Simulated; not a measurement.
The calculation used an electronic-structure code, DFT PBE, scalar-relativistic, plane waves, PAW. Cutoff 420 eV, Γ-centred meshes of about 0.25 Å⁻¹ or finer for metals and 0.3 Å⁻¹ for insulators (2π included), Gaussian smearing. No spin polarisation.

A is a structure of CaCd2P2 on record, a cell as deposited in COD. B is the lowest cell that a search over 33 trial structures found, relaxed at this level.

A. Space group P-3m1 (No. 164), trigonal, a = 4.277 Å, c = 7.031 Å. Ca has 6 P at 2.99 Å and 6 Cd at 3.55 Å; around Cd lie 3 P at 2.62 Å, 1 P at 2.79 Å, 3 Cd at 3.13 Å and 3 Ca at 3.55 Å; P is surrounded by 3 Cd at 2.62 Å, 1 Cd at 2.79 Å and 3 Ca at 2.99 Å.

B. Space group P-3m1 (No. 164), trigonal, a = 4.313 Å, c = 7.060 Å. Around Ca lie 6 P at 3.01 Å and 6 Cd at 3.56 Å; Cd is surrounded by 3 P at 2.63 Å, 1 P at 2.82 Å, 3 Cd at 3.17 Å and 3 Ca at 3.56 Å; P has 3 Cd at 2.63 Å, 1 Cd at 2.82 Å and 3 Ca at 3.01 Å.

Problem. Did the search find A's structure, and how do the energies compare once A is relaxed?

Solution. A relaxes into the same structure; its volume changes by 2.1 % to 22.73 Å³/atom. The two are level, and the search found it.

Some types were kept out of the candidates beforehand, so the set may lack a known form.

Run times: two of the runs behind this (PBE cell relaxation; inputs of 5 atoms) took 12 s of wall time each, on one thread of Intel Xeon 6975P-C (Granite Rapids). Launch command: `dft run input.yaml --threads 1 --pin off --max-ram 2560MiB --backend cpu --events-out ev --progress --plain --runs-dir out`. The hosts were shared with other jobs. The program was a development build.
